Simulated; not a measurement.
# Convergence test, AlNi₂

Computed with DFT PBE, scalar-relativistic, plane waves, PAW.

```cif
data_structure
_symmetry_space_group_name_H-M 'P 1'
_symmetry_Int_Tables_number 1
_cell_length_a 3.8836
_cell_length_b 3.9041
_cell_length_c 4.8010
_cell_angle_alpha 91.386
_cell_angle_beta 88.765
_cell_angle_gamma 119.726
_cell_volume 63.19
loop_
_atom_site_label
_atom_site_type_symbol
_atom_site_fract_x
_atom_site_fract_y
_atom_site_fract_z
_atom_site_occupancy
Al1 Al 0.29415 0.66329 0.20072 1
Al2 Al 0.64491 0.33812 0.79981 1
Ni1 Ni 0.34460 0.66672 0.66133 1
Ni2 Ni 0.68065 0.35083 0.31908 1
Ni3 Ni 0.00364 0.01153 0.50678 1
Ni4 Ni 0.98870 0.98625 0.01781 1
```

- plane-wave cutoff: 420 eV
- occupation rule: Gaussian smearing, 0.1 eV
- spin treatment: unpolarised

The atoms stay fixed while the k-point mesh is varied. ΔE is the energy extrapolated to zero smearing, less that of the reference run (8×8×6). The cell was strained and its atoms displaced at random, so that forces don't vanish. The meshes are Γ-centred. Pressure is positive in compression.

Times are rough; the reference took 45 s on 1 thread of Intel(R) Xeon(R) Processor @ 2.70GHz, with other jobs on the host, peak memory 0.65 GiB.

Problem. One run gave ΔE = 653 meV/atom and P = 26.53 GPa. Which k-point mesh did it use, of 1×1×1, 2×2×2, 4×4×2, 4×4×4, 6×6×4?

Solution. 1×1×1. All runs:

```tsv
mesh	ΔE (meV/atom)	P (GPa)	largest change of a force component (eV/Å)	irreducible points	wall time (s)
1×1×1	653	26.53	2.282	1	1.1
2×2×2	-79.5	22.23	0.188	8	1.9
4×4×2	9.68	24.65	0.184	20	4.6
4×4×4	-2.63	24.53	0.069	36	13
6×6×4	1.56	24.56	0.041	76	21
8×8×6	0.00	24.51	0.000	196	45
```